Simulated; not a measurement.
**Charge transition levels of the Si on the Sn site in SnO₂, term by term**

Method: DFT PBE, scalar-relativistic, plane waves, PAW. Run with 420 eV cutoff, 2×2×2 k-mesh, shifted by half a step, Gaussian smearing of 0.01 eV, collinear spin in charge +1, -1 alone.

Host crystal, relaxed:

```xyz
6
Lattice="4.8265 0.0000 0.0000 0.0000 4.8284 0.0000 0.0000 0.0000 3.2382" Properties=species:S:1:pos:R:3 pbc="T T T"
Sn    2.4133    2.4142    1.6191
Sn    0.0000    0.0000    0.0000
O     1.4793    1.4807    0.0000
O     3.8926    0.9335    1.6191
O     0.9339    3.8949    1.6191
O     3.3472    3.3477    0.0000
```

The Si on the Sn site was set at (0.500, 0.500, 0.500) of the host cell, in a supercell of 48 sites (604 Å³), relaxed at fixed cell in each charge q. The host's Kohn–Sham gap is 0.68 eV and its static dielectric constant 13.0 (mean). For each charge: the supercell's free energy over the neutral one with q electrons exchanged at the valence band top, F(q) − F(0) + qE_v; the image-charge term; and the term that aligns the potential far from the defect with the host's.

```
 q F(q) − F(0) + qE_v (eV) image charge (eV) alignment (eV)
+1                    0.350              0.191          -0.401
 0                    0.000              0.000           0.000
-1                    1.467              0.191           0.234
```

Problem. Add the terms and find the levels between neighbouring charges, ε(q/q′) = [A(q′) − A(q)]/(q − q′), with and without the two corrections.

Solution. A(q): 0.139 eV for +1, 0.000 eV for 0, 1.892 eV for -1.
```json
{"level": "(+1/0)", "corrected (eV over E_v)": "-0.14", "uncorrected (eV)": "-0.35"}
{"level": "(0/-1)", "corrected (eV over E_v)": "1.89", "uncorrected (eV)": "1.47"}
```

As a check, a point charge in a simple cubic cell of this volume has q²αe²/(2εL) = 0.186 q² eV (e² = 14.40 eV Å, α = 2.837, L = 8.45 Å); the shape of the real cell and the anisotropy of ε can change it somewhat. The term grows as q², so it pushes donor levels down and acceptor levels up. The program doubts the alignment for q = +1, -1, so levels beside it are uncertain by about that term.

Problem. Which of these charges is lowest with the Fermi level at the valence band top, at mid-gap and at the conduction band bottom?

Solution. The line A(q) + qE_F that lies lowest gives the charge: 0 at E_F = 0.00 eV, 0 at E_F = 0.34 eV, 0 at E_F = 0.68 eV. (+1/0) and (0/-1) fall outside this Kohn–Sham gap, so the change of charge isn't reached within it; the real gap is usually wider and may hold a localised level, while a level that comes from a carrier in the host's bands only marks the band edge and moves with it. In charge -1 the cell has partly filled levels, from a carrier spread over the host's bands, a defect level that the small cell broadens into a band, or a degenerate defect level that the symmetric start can't split, so the levels beside it are doubtful. In charge +1 the extra carrier may sit in the host's bands, sampled away from their edge; a term of -0.14 eV would put the level beside it at that edge (it also undoes corrections that don't apply to a spread carrier) and isn't included above. In charge -1 the extra carrier may sit in the host's bands, sampled away from their edge; a term of -1.21 eV would put the level beside it at that edge (it also undoes corrections that don't apply to a spread carrier) and isn't included above. Charges beyond those computed could lie lower near the band edges.

Problem. The neutral defect forms at -1.50 eV with atoms taken from and returned to the elements. What are the formation energies at those three Fermi levels, and what share of sites would hold the defect at 1200 K with E_F at mid-gap, if the host still stood at that temperature?

Solution. E_f = E_f(0) + A(q) + qE_F = -1.50, -1.50, -1.50 eV. With E_f this low the dilute formula fails: it would go in as a solid solution, not as isolated defects, or these chemical potentials lie outside the host's range of stability. Both elements stand at their elemental potentials, a limit that the host or competing compounds often put out of reach. The small cell and the narrow Kohn–Sham gap leave errors of tenths of an eV or more.

Time and hardware: 7 of the runs behind this (inputs of 2 to 48 atoms) took 1.4 s to 3 min of wall time each (median 39 s), on 1 to 4 threads of Arm Neoverse V1 or Intel Xeon Platinum 8488C (Sapphire Rapids), where recorded. For example: PBE single point, 14 s on 4 threads; PBE relaxation (3 runs), 66 s to 3 min each on 4 threads. Launch command of the longest: `dft run input.yaml --threads 4 --pin off --max-ram 6144MiB --backend cpu --events-out ev --progress --plain --runs-dir out`. This isn't a like-for-like benchmark. Some machines were shared with other jobs. The program was a development build.
